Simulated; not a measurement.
MnTlCl3:

```xyz
5
Lattice="5.0693 0.0000 0.0000 0.0000 5.0693 0.0000 0.0000 0.0000 5.0693" Properties=species:S:1:pos:R:3 pbc="T T T"
Tl    0.0000    0.0000    0.0000
Mn    2.5346    2.5346    2.5346
Cl    2.5346    0.0000    2.5346
Cl    2.5346    2.5346    0.0000
Cl    0.0000    2.5346    2.5346
```

The cell comes from a database or a generator and needn't be the stable form of this composition.

Base run:

* Program: an electronic-structure code
* Functional: PBE
* Potentials or basis: built-in PAW
* Cutoff: 420 eV (not typed: the program's choice for these potentials)
* k mesh: 5 × 5 × 5
* Occupations: fermi-dirac, width 0.05 eV
* Spin: collinear spin, ferromagnetic start
* Starting moments: [0.0, 5.0, 0.0, 0.0, 0.0] μB
* Fixed moment: 5 μB

Its results: pressure 0.0 GPa; site moments Tl +0.00; Mn +4.39; Cl +0.07 μB.

After a change of settings the same cell gave: pressure -2.8 GPa; site moments Tl +0.00; Mn +2.75; Cl -0.00 μB. Which change was it?
A. fixed moment from 5 μB to 3 μB; moments at the start from [0.0, 5.0, 0.0, 0.0, 0.0] to [0.0, 3.0, 0.0, 0.0, 0.0]
B. fixed moment from 5 μB to 8 μB; moments at the start from [0.0, 5.0, 0.0, 0.0, 0.0] to [0.0, 8.0, 0.0, 0.0, 0.0]
C. fixed moment from 5 μB to 6 μB; moments at the start from [0.0, 5.0, 0.0, 0.0, 0.0] to [0.0, 6.0, 0.0, 0.0, 0.0]

A.

Caveats: the total moment is fixed, so each spin has its own Fermi level; a cell with one magnetic atom can't hold antiferromagnetic order, which such compounds often take; the thresholds are loose for stress.

Time and hardware: 7 timed runs behind this (PBE single point; inputs of 5 atoms) needed 3.4 to 31 s of wall time each (median 4.2 s), on 2 threads of Arm Neoverse V2. Launch command: `dft run input.yaml --threads 2 --pin off --max-ram 5632MiB --backend cpu --events-out ev --progress --plain --runs-dir out`. The hosts were shared, so the times are rough. The program was a development build.
